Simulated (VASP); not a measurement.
A run of VASP 6.6.1 is set up as follows.

File INCAR:

```
  PREC = Accurate
  ENCUT = 600
  EDIFF = 1E-6
  ISMEAR = 0
  SIGMA = 0.03
  LREAL = False
  LASPH = True
  NELM = 80
  ALGO = Normal
  ISIF = 3
  LWAVE = False
  LCHARG = False
  GGA = PE
  IVDW = 12
  IBRION = 2
  NSW = 90
  EDIFFG = -0.01
  LATTICE_CONSTRAINTS = .TRUE. .TRUE. .FALSE.
  KPAR = 4
```

KPOINTS

```
regular mesh
0
Gamma
  12 12 1
```

POSCAR

```
GaS
1.0
    3.5850000000      0.0000000000      0.0000000000
   -1.7925000000      3.1047010700      0.0000000000
    0.0000000000      0.0000000000     30.4000000000
S Ga
4 4
Direct
    0.3333333300      0.6666666700      0.2960526300
    0.3333333300      0.6666666700      0.4490131600
    0.6666666700      0.3333333300      0.5509868400
    0.6666666700      0.3333333300      0.7039473700
    0.6666666700      0.3333333300      0.3317434200
    0.6666666700      0.3333333300      0.4133223700
    0.3333333300      0.6666666700      0.5866776300
    0.3333333300      0.6666666700      0.6682565800
```

Potentials or basis: VASP PAW PBE potentials, release 64 (S, Ga_d).

Run with:

```console
$ cat potpaw_PBE.64/S/POTCAR potpaw_PBE.64/Ga_d/POTCAR > POTCAR
$ mpirun -np 4 vasp_std > vasp.out
```

Q: Predict the relaxed cell.

A: a = 3.589 Å, b = 3.589 Å, c = 30.400 Å, α = 90.00°, β = 90.00°, γ = 120.00°.

Q: What does it give for the space group after relaxing (to 0.05 Å)?

A: P-3m1 (No. 164).

Q: Predict the relaxed volume.

A: 42.38 Å³/atom.

The path:
| step | energy change (eV) | largest force (eV/Å) | pressure (GPa) | volume (Å³) |
| --- | --- | --- | --- | --- |
| 1 | 0.0000 | 0.2841 | 0.04 | 338.36 |
| 2 | -0.0045 | 0.1100 | -0.27 | 340.25 |
| 3 | -0.0059 | 0.0565 | -0.22 | 339.63 |
| 4 | -0.0069 | 0.0405 | -0.07 | 338.60 |
| 5 | -0.0069 | 0.0410 | 0.00 | 338.02 |
| 6 | -0.0070 | 0.0409 | -0.06 | 338.34 |
| 7 | -0.0070 | 0.0412 | -0.01 | 338.22 |
| 8 | -0.0070 | 0.0406 | -0.05 | 338.30 |
| 9 | -0.0072 | 0.0222 | -0.02 | 338.35 |
| 10 | -0.0074 | 0.0242 | 0.02 | 338.40 |
| 11 | -0.0075 | 0.0154 | -0.01 | 338.68 |
| 12 | -0.0076 | 0.0109 | -0.03 | 338.94 |
| 13 | -0.0075 | 0.0099 | -0.07 | 339.44 |
| 14 | -0.0076 | 0.0092 | -0.02 | 339.06 |

Cost: the PBE+D3(BJ) cell relaxation behind this (8 atoms in its input) took 12 min of wall time on 4 MPI ranks of Intel Xeon 6975P-C (Granite Rapids). The host was shared, so the time is rough.
